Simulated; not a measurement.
**ScIr$_{2}$: a fit and a missing row**

ScIr$_{2}$, Fd-3m, a = 7.324 Å. The structure is a COD entry; whether it is the stable form wasn't checked. The program: PBEsol, PAW, 420 eV, Γ-centred 8×8×8 mesh on 6 atoms, Gaussian smearing 0.10 eV; no spin polarisation. Symmetry fixes shape and atoms, so the cell is only scaled; pressure is positive in compression.

```tsv
V (Å³/atom)	P (GPa)
15.387	17.01
15.878	7.79
16.369	0.01
16.860	?
17.351	-12.12
```

Problem. Take V0 = 16.369 Å³/atom, count pressures from its P0 = 0.01 GPa, fit the third-order Birch–Murnaghan form to the other rows, and predict the missing pressure.

Solution. With the Eulerian strain f = ½[(V0/V)^(2/3) − 1] and y = (P − P0)/[3f(1 + 2f)^(5/2)], the form is the line y = B0 + 1.5 B0 (B0′ − 4) f. Rows (f, y): 0.02105, 242.8; 0.01026, 240.2; -0.01905, 233.9. Means f = 0.004087, y = 238.97; Σ(Δf)² = 0.0008612, ΣΔfΔy = 0.1899; the slope is their ratio. y = 238.1 + 220.5 f GPa, so B0 = 238.1 GPa and B0′ = 4 + 2 × (220.5)/(3 × 238.1) = 4.62. At V = 16.860, f = -0.00976, y = 235.95 and P = -6.57 GPa. The run gave -6.57 GPa, the same to the digits shown.

Spin–orbit coupling is left out, which can shift energies with elements as heavy as these.

Wall-clock times with 6 atoms in the input, where recorded: PBEsol single point (7 runs), 5.7 to 9.3 s each; PBEsol cell relaxation, 42 s. They ran on one thread of Arm Neoverse V2. This isn't a like-for-like benchmark. The hosts were shared, so the times are rough. The program was a development build.
